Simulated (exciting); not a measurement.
Wanted: the native input for an exciting sodium run.

```
Task                                     : single point
Functional                               : RPBE
Potentials or basis                      : all-electron LAPW+lo, shipped species files, valence relativity iora*
rgkmax                                   : 9
k mesh                                   : 7 × 7 × 7
Occupations                              : gaussian, width 0.1 eV
Spin                                     : no spin polarisation
outputlevel                              : normal
gmaxvr (cutoff of density and potential) : 14 1/bohr
lmaxapw (and lmaxmat)                    : 10
lmaxvr                                   : 8
nempty                                   : 10
Valence relativity                       : iora*
epsengy                                  : 1e-05 Ha
epspot                                   : 1e-05 Ha
maxscl                                   : 60
Muffin-tin radii                         : Te 2.3, Sr 2.3 bohr
```

SrTe:

```
CELL_PARAMETERS angstrom
4.08792 0.00000 0.00000
0.00000 4.08792 0.00000
0.00000 0.00000 4.08792
ATOMIC_POSITIONS crystal
Te 0.50000 0.50000 0.50000
Sr 0.00000 0.00000 0.00000
```

The cell comes from a database or a generator and needn't be the stable form of this composition.

These files were run (other wordings do the same):

input.xml

```xml
<input>
  <title>SrTe</title>
  <structure speciespath="./" tshift="false">
    <crystal scale="1">
      <basevect>7.725041660476 0.000000000000 0.000000000000</basevect>
      <basevect>0.000000000000 7.725041660476 0.000000000000</basevect>
      <basevect>0.000000000000 0.000000000000 7.725041660476</basevect>
    </crystal>
    <species speciesfile="Te.xml" rmt="2.3">
      <atom coord="0.500000000000 0.500000000000 0.500000000000"/>
    </species>
    <species speciesfile="Sr.xml" rmt="2.3">
      <atom coord="0.000000000000 0.000000000000 0.000000000000"/>
    </species>
  </structure>
  <groundstate do="fromscratch" ngridk="7 7 7" rgkmax="9" gmaxvr="14" lmaxapw="10" lmaxmat="10" lmaxvr="8" stype="Gaussian" swidth="0.00367493" nempty="10" ValenceRelativity="iora*" epsengy="1e-05" epspot="1e-05" maxscl="60" tforce="true" outputlevel="normal">
    <libxc exchange="XC_GGA_X_RPBE" correlation="XC_GGA_C_PBE"/>
  </groundstate>
</input>
```

Potentials or basis: all-electron LAPW+lo, shipped species files, valence relativity iora*.

Launch:

```sh
$ OMP_NUM_THREADS=1 exciting_smp
```

Results of the run:

```
Band gap on the k mesh                            : 0.99 eV, direct
All electrons inside the program's atomic spheres : Te 49.08; Sr 35.46 (radii Te 2.3, Sr 2.3 bohr)
```

Caveat: spin-orbit coupling is left out, which moves the levels of the heavy elements; an odd mesh through Γ misses points on the zone boundary, where band edges often lie.

It took 120 s on 1 thread of Arm Neoverse V1, on a shared host, peak memory 0.15 GiB.
